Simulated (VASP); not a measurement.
## InP under changes of volume

One of the cells (26.242 Å³/atom); the others are scaled copies at fixed shape and fractional positions:

```
In P
1.0
     4.19571    0.00000    0.00000
    -2.09786    3.63360    0.00000
     0.00000    0.00000    6.88529
In P
2 2
Direct
  0.33333 0.66667 0.00020
  0.66667 0.33333 0.50020
  0.33333 0.66667 0.37480
  0.66667 0.33333 0.87480
```

Measurements of this composition are mostly on another form, of space group No. 216.

- Program: VASP 6.6.1
- Functional: PBEsol
- Potentials or basis: VASP PAW PBE potentials, release 64 (In_d, P)
- Cutoff: 520 eV
- k mesh: 7 × 7 × 4
- Occupations: fermi-dirac, width 0.05 eV
- Spin: no spin polarisation

```tsv
volume (Å³/atom)	energy over the lowest point (meV/atom)	pressure (GPa)	gap on the mesh (eV)	largest force (eV/Å)
24.184	?	?	?	?
24.699	3.84	1.9	0.79	0.007
25.213	0.00	0.4	0.67	0.002
26.242	5.35	-2.1	0.45	0.007
26.757	13.62	-3.1	0.34	0.011
27.272	25.08	-4.1	0.24	0.014
```

Q: What does the run at 24.184 Å³/atom give?

A: Energy over the lowest point 12.71 meV/atom; pressure 3.6 GPa; gap on the mesh 0.90 eV; largest force 0.013 eV/Å.

Worked out: A Birch-Murnaghan fit of order 3 (a polynomial in V^(-2/3)) to the other rows has its minimum at 25.39 Å³/atom with B0 = V·E''(V) = 67 GPa and B' = 4.7 at fixed shape and positions, which overstates the stiffness. It gives 12.76 meV/atom at 24.184 Å³/atom, against the run's 12.71, and -dE/dV = 3.6 GPa, against 3.6. A straight line through the other rows of the gap, of slope -5.55 eV per unit of ln V (its deformation potential), extrapolates to 0.90 eV, against the run's 0.90.

Energies are extrapolated to zero smearing.

Caveats: the PAW data sets were made with another functional, which shifts forces and pressure a little; spin-orbit coupling is left out, which moves the levels of the heavy elements; an odd mesh through Γ misses points on the zone boundary, where band edges often lie (some runs).

Run times: 6 timed runs behind this (PBEsol equation of state; inputs of 4 atoms) needed 80 to 98 s of wall time each (median 90 s), on one MPI rank of Intel Xeon Platinum 8375C (Ice Lake). Launch command: `mpirun -np 1 vasp_std > vasp.out`. The hosts were shared with other jobs, which can slow a run.
